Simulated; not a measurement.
**Polymorphs of Pt**

These are results of DFT PBEsol, scalar-relativistic, plane waves, PAW, not measurements. Settings: cutoff 420 eV, Γ-centred meshes no coarser than 0.19 Å⁻¹ for metals and 0.3 Å⁻¹ for insulators (2π included), Gaussian smearing.

Temperature and zero-point effects are left out. The comparison covers the computed candidates alone. For metals, differences of a few meV/atom aren't resolved. Spin–orbit coupling is left out. No run is spin-polarised.

```csv
#,started from,space group,atoms,V (Å³/atom),ΔE (meV/atom),gap on mesh (eV)
1,database cell,Fm-3m (No. 225),1,15.0,0,0.00
2,"alpha-gallium type, changed",I4/mmm (No. 139),1,15.2,10,0.00
3,dhcp type,P6_3/mmc (No. 194),4,15.1,33,0.00
4,samarium (9R) type,R-3m (No. 166),3,15.1,43,0.00
5,database cell,P6_3/mmc (No. 194),2,15.1,62,0.00
6,"black phosphorus type, changed",Fmmm (No. 69),2,15.7,89,0.00
7,"lonsdaleite type, changed",P6_3/mmc (No. 194),4,15.6,99,0.00
8,database cell,Im-3m (No. 229),1,15.2,114,0.00
9,omega type,P6/mmm (No. 191),3,15.4,167,0.00
10,simple hexagonal type,P6/mmm (No. 191),1,16.2,167,0.00
11,beta-tungsten (A15) type,Pm-3n (No. 223),8,15.6,288,0.00
12,beta-tin type,I4_1/amd (No. 141),2,16.5,352,0.00
13,simple cubic type,Pm-3m (No. 221),1,17.3,539,0.00
14,"alpha-boron type, changed",R-3m (No. 166),12,20.5,803,0.00
15,"graphite type, changed",P6_3/mmc (No. 194),4,19.9,1085,0.00
16,diamond type,Fd-3m (No. 227),2,23.0,1283,0.00
```

The lowest structure: Space group Fm-3m (No. 225), cubic, a = 3.918 Å. Around Pt lie 12 Pt at 2.77 Å.

Space group Fm-3m (No. 225). a = 3.918 Å, b = 3.918 Å, c = 3.918 Å, α = 90.00°, β = 90.00°, γ = 90.00°
```csv
atom,site,symmetry,x,y,z
Pt,4a,m-3m,0.0000,0.0000,0.0000
```

The second: Space group I4/mmm (No. 139), tetragonal, a = 3.354 Å, c = 2.702 Å. Pt has 10 Pt at 2.70–2.73 Å and 4 Pt at 3.35 Å.

Timing: 30 of the runs behind this (PBEsol cell relaxation) took 1.9 s to 4.9 min of wall time each (median 17 s), on 1 to 4 threads of various AMD EPYC, Arm Neoverse and Intel Xeon processors (where recorded). Some hosts were shared, so the times are rough. The program was a development build.
